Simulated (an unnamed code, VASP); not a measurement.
# One calculation of AlCu, two programs

File INCAR:

```
PREC     = Accurate       # precision mode
ENCUT    = 520            # plane-wave cutoff, eV
EDIFF    = 1E-6           # SCF threshold, eV
ISMEAR   = 0              # smearing method
SIGMA    = 0.1            # smearing width, eV
LREAL    = F              # projectors in reciprocal space
LASPH    = T              # aspherical terms in the spheres
NELM     = 100            # most SCF steps
ALGO     = Fast           # electronic algorithm
ISIF     = 2              # what is computed and relaxed
LWAVE    = F              # write WAVECAR
LCHARG   = T              # write CHGCAR
GGA      = PS             # functional
LELF     = T              # ELF
LVHAR    = T            
NBANDS   = 14             # bands
```

The input KPOINTS:

```
regular mesh
0
Gamma
  6 6 6
```

POSCAR

```
AlCu
1.0
    2.9975090000      0.0000000000      0.0000000000
    0.0000000000      2.9975090000      0.0000000000
    0.0000000000      0.0000000000      2.9975090000
Al Cu
1 1
Direct
    0.0000000000      0.0000000000      0.0000000000
    0.5000000000      0.5000000000      0.5000000000
```

Input for the unnamed code:

```yaml
crystal:
  lattice:
    - [2.997509, 0.0, 0.0]
    - [0.0, 2.997509, 0.0]
    - [0.0, 0.0, 2.997509]
  atoms:
    - { symbol: Al, position: [0.0, 0.0, 0.0] }
    - { symbol: Cu, position: [0.5, 0.5, 0.5] }
basis:
  ecutwfc: 420
kpoints:
  mp_grid: { grid: [6, 6, 6] }
hamiltonian:
  xc: pbesol
scf:
  occupations: { method: gaussian, width: 0.1 }
output:
  forces: true
  stress: true
  eigenvalues: true
```

The cell comes from a database or a generator and needn't be the stable form of this composition.

Alike in both runs: task single point; functional PBEsol; k mesh 6 × 6 × 6; occupations gaussian, width 0.1 eV; no spin polarisation.

|  | VASP | unnamed code |
| --- | --- | --- |
| version | VASP 6.6.1 | unnamed code |
| potentials or method | VASP PAW PBE potentials, release 64 (Al, Cu) | scalar-relativistic, plane waves, PAW |
| plane-wave cutoff (eV) | 520 | 420 |
| valence electrons in the cell | 14 | 22 |

The unnamed code gave:

```
gap on the k mesh at the Fermi level (eV) : none
pressure (GPa)                            : -4.1
```

Problem. What did VASP give for the same quantities?

Solution. gap on the k mesh at the Fermi level (eV): none; pressure (GPa): -2.9.

A gap of «none» marks a metal or a gap that the smearing closes. The two sets of potentials don't hold the same shells in valence.

Caveats: the PAW data sets were made with another functional, which shifts forces and pressure a little (VASP).

Time and hardware:

|  | unnamed code | VASP |
| --- | --- | --- |
| wall time | 0.7 s | not given |
| run on | 1 thread | 1 core |
| processor | AMD EPYC 7R43 (Zen 3) | Intel Xeon 6975P-C (Granite Rapids) |
| launch command | `dft run input.yaml --threads 1 --pin off --max-ram 2560MiB --backend cpu --events-out ev --progress --plain --runs-dir out` | `mpirun -np 1 vasp_std > vasp.out` |

Each time is that of a single run on a host shared with other jobs, which can slow it. A time includes anything else that the run computed. The unnamed code was a development build. These times show the scale of the cost.
